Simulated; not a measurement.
K2CaC2O6: which input changes reach the field gradients?

Cell: a structure deposited in the COD, ions relaxed with PBE at fixed cell.

```cif
data_K2CaC2O6
_symmetry_space_group_name_H-M 'R-3m:H'
_symmetry_Int_Tables_number 166
_cell_length_a 5.3822
_cell_length_b 5.3822
_cell_length_c 18.1560
_cell_angle_alpha 90.000
_cell_angle_beta 90.000
_cell_angle_gamma 120.000
loop_
_atom_site_label
_atom_site_type_symbol
_atom_site_symmetry_multiplicity
_atom_site_Wyckoff_symbol
_atom_site_fract_x
_atom_site_fract_y
_atom_site_fract_z
K K 6 c 0.0000 0.0000 0.2094
Ca Ca 3 a 0.0000 0.0000 0.0000
C C 6 c 0.0000 0.0000 0.5879
O O 18 h 0.1390 0.8610 0.5873
```

One atom of each set is listed; the run and its k-mesh use a cell of 11 atoms with edges of 6.80, 6.80, 6.80 Å.

Reference run. Level of theory: DFT, PBE, plane waves and PAW, scalar-relativistic, 420 eV cutoff, Γ-centred 5×5×5 k-points, Fermi–Dirac smearing 0.02 eV.

It gives V_zz (10²¹ V/m²) O 12.03 (η 0.98), C 2.60 (η 0.00), K 2.20 (η 0.00), among others. Each of these runs changes the input as listed (caps on SCF iterations aside):

A. hamiltonian.hubbard: not typed → {sites: [{species: C, l: p, u_eff: 40.0}]}
B. basis.xc_grid: not typed → 1
C. total_charge: not typed → 6

Q: How does each run end, and how far do the gradients move?

A: 

| run | O V_zz (η) | C V_zz (η) | K V_zz (η) | largest change of a gradient tensor, all atoms | note |
| --- | --- | --- | --- | --- | --- |
| A | 17.48 (0.01) | 11.08 (0.00) | 2.35 (0.00) | 8.74 | converged |
| B | 12.03 (0.98) | 2.60 (0.00) | 2.20 (0.00) | 0.00 | converged |
| C | 7.25 (0.41) | 2.60 (0.00) | 0.21 (0.00) | 19.18 | converged; cell charge +6 on a uniform background; no gap left; on O the largest value lies along another axis |

Run C moves them most, on O (V_zz from 12.03 to 7.25). Run A holds an enormous U, so its numbers aren't properties of the crystal. Run C holds a charge that the system can't hold, so its numbers aren't properties of the crystal.

Timing: 4 timed runs behind this (inputs of 11 atoms) took 6.2 to 17 s of wall time each, on one thread of Intel Xeon 6975P-C (Granite Rapids). Launch command: `dft run input.yaml --threads 1 --pin off --max-ram 3072MiB --backend cpu --events-out ev --progress --plain --runs-dir out`. The hosts were shared, and the program was a development build.
